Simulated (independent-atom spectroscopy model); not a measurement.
Simulated ion backscattering from a thin film (Rutherford cross sections with L'Ecuyer screening, mean atomic weights, no energy loss or resonances); ideal resolution, and atoms about as light as the ion give no peak. Conditions: 2 MeV ⁴He ions, scattering angle 160°.

Question: Which composition gives this spectrum?

| energy (keV) | relative intensity |
| --- | --- |
| 1536 | 89.1 |
| 1812 | 100.0 |

In this model the signal per atom, relative to the largest, is 0.178 for the peak at 1536, 1.00 for the peak at 1812.

A. Gd₂Co₃
B. Gd₃Co
C. Gd₄Co₃
D. GdCo₅

Answer: D. Assignments: 1536 Co, 1812 Gd. Intensity over signal per atom gives Co 89.1/0.178 ≈ 500, Gd 100.0/1.00 ≈ 100, in the ratio 5 : 1.
